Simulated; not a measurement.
Method: DFT PBE, scalar-relativistic, plane waves, PAW, and for the lanthanide a 4f-in-core norm-conserving potential. All cells share a 690 eV cutoff and Γ-centred k meshes spaced about 0.3 Å⁻¹ or finer (0.25 for metals, 2π included). No spin polarisation.

These are static total energies at zero pressure.

Compare these two cells of HoSb, each relaxed at this level.

A.

```cif
data_structure
_symmetry_space_group_name_H-M 'P6_3/mmc'
_symmetry_Int_Tables_number 194
_cell_length_a 4.3373
_cell_length_b 4.3373
_cell_length_c 7.4067
_cell_angle_alpha 90.000
_cell_angle_beta 90.000
_cell_angle_gamma 120.000
_cell_volume 120.67
loop_
_atom_site_label
_atom_site_type_symbol
_atom_site_symmetry_multiplicity
_atom_site_Wyckoff_symbol
_atom_site_fract_x
_atom_site_fract_y
_atom_site_fract_z
_atom_site_occupancy
Ho1 Ho 2 a 0.00000 0.00000 0.00000 1
Sb1 Sb 2 c 0.66667 0.33333 0.75000 1
```

B.

```cif
data_structure
_symmetry_space_group_name_H-M 'Fm-3m'
_symmetry_Int_Tables_number 225
_cell_length_a 6.1640
_cell_length_b 6.1640
_cell_length_c 6.1640
_cell_angle_alpha 90.000
_cell_angle_beta 90.000
_cell_angle_gamma 90.000
_cell_volume 234.20
loop_
_atom_site_label
_atom_site_type_symbol
_atom_site_symmetry_multiplicity
_atom_site_Wyckoff_symbol
_atom_site_fract_x
_atom_site_fract_y
_atom_site_fract_z
_atom_site_occupancy
Ho1 Ho 4 b 0.50000 0.00000 0.00000 1
Sb1 Sb 4 a 0.00000 0.00000 0.00000 1
```

Problem. Which form is favoured at zero pressure, and by what margin per atom?

Solution. B is lower, by 62 meV/atom. A has the nickel arsenide type, space group P6_3/mmc (No. 194), 30.2 Å³/atom and no gap on its mesh; B has the rock salt type, space group Fm-3m (No. 225), 29.3 Å³/atom and no gap. Counting Sb atoms around Ho (those within 1.25 times the shortest such distance or 1.15 times the sum of covalent radii, 1.27 where that leaves under three), A and B both have Ho 6. The denser one is the lower, and pressure would at first widen the difference. Both come from trial cells of a structure search. B has the structure into which a cell as deposited in COD relaxes.

These runs have no spin–orbit coupling, which can matter for Sb. With atoms moved at random, A and B came back.

The lanthanide is trivalent by construction, without f bands, f moments or other valences.

Wall time of the runs, where recorded: PBE cell relaxation (4 runs, 2 to 4 atoms), 12 to 47 s each on one thread; PBE phonon run, 8.4 min on 3 threads. They ran on AMD EPYC 9R45 (Zen 5). Launch command of the longest: `dft run input.yaml --threads 3 --pin off --max-ram 8448MiB --backend cpu --events-out ev --progress --plain --runs-dir out`. The times give a sense of scale, and aren't a controlled comparison. The hosts were shared, and the program was a development build.
